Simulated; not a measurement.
**MnAu (P4/mmm): the volume from the results**

```xyz
2
Lattice="3.1887 0.0000 0.0000 0.0000 3.1887 0.0000 0.0000 0.0000 3.3099" Properties=species:S:1:pos:R:3 pbc="T T T"
Mn    1.5944    1.5944    1.6549
Au    0.0000    0.0000    0.0000
```

The reference geometry is a structure from the Materials Project; nothing is relaxed.

Functional, mesh and filling: PBE, 10×10×10 k mesh, Fermi–Dirac smearing of 0.03 eV. PAW means the program on its default frozen-core files. Site moments are integrated in spheres about the atoms. Start moments (μB): Mn1 4.

The cell is scaled evenly, and every run starts from the same moments. Some of the runs:

```tsv
V/V₀	cell moment (μB)	largest site moment (μB)	F − F(V₀) (meV/atom)
0.7	3.36	3.04	985
1.12	4.27	4.14	82
1.2	4.37	4.24	186
```

**Question.** Another run of the series gave cell moment (μB) = 3.78, largest site moment (μB) = 3.53, F − F(V₀) (meV/atom) = 245. At which V/V₀ was it made?
A. 0.76
B. 0.88
C. 0.82
D. 1.06
E. 0.94

**Answer.** C. V/V₀ = 0.82.

**Question.** Another run of the series gave cell moment (μB) = 3.91, largest site moment (μB) = 3.69, F − F(V₀) (meV/atom) = 88. At which V/V₀ was it made?
A. 0.76
B. 0.88
C. 0.94
D. 1.06
E. 0.82

**Answer.** B. V/V₀ = 0.88.

The whole series:

```tsv
V/V₀	cell moment (μB)	largest site moment (μB)	F − F(V₀) (meV/atom)
0.7	3.36	3.04	985
0.76	3.56	3.29	526
0.82	3.78	3.53	245
0.88	3.91	3.69	88
0.94	4.03	3.84	16
1	4.19	4.00	0
1.06	4.24	4.07	25
1.12	4.27	4.14	82
1.2	4.37	4.24	186
```

Under strong compression frozen cores are worth checking against an all-electron run. The runs typed with the search for lower states off end where their start leads. Spin–orbit coupling is left out although heavy atoms are present. None of this fixes the real material's magnetic order: only patterns that fit the cell were computed, at zero temperature, with a functional that can overstate moments.

Run times: 9 timed runs behind this (inputs of 2 atoms) needed 6.5 to 9.6 s of wall time each (median 8.8 s), on one thread of Intel Xeon 6975P-C (Granite Rapids). Launch command: `dft run input.yaml --threads 1 --pin off --max-ram 3072MiB --backend cpu --events-out ev --progress --plain --runs-dir out`. The hosts were shared with other jobs. The program was a development build.
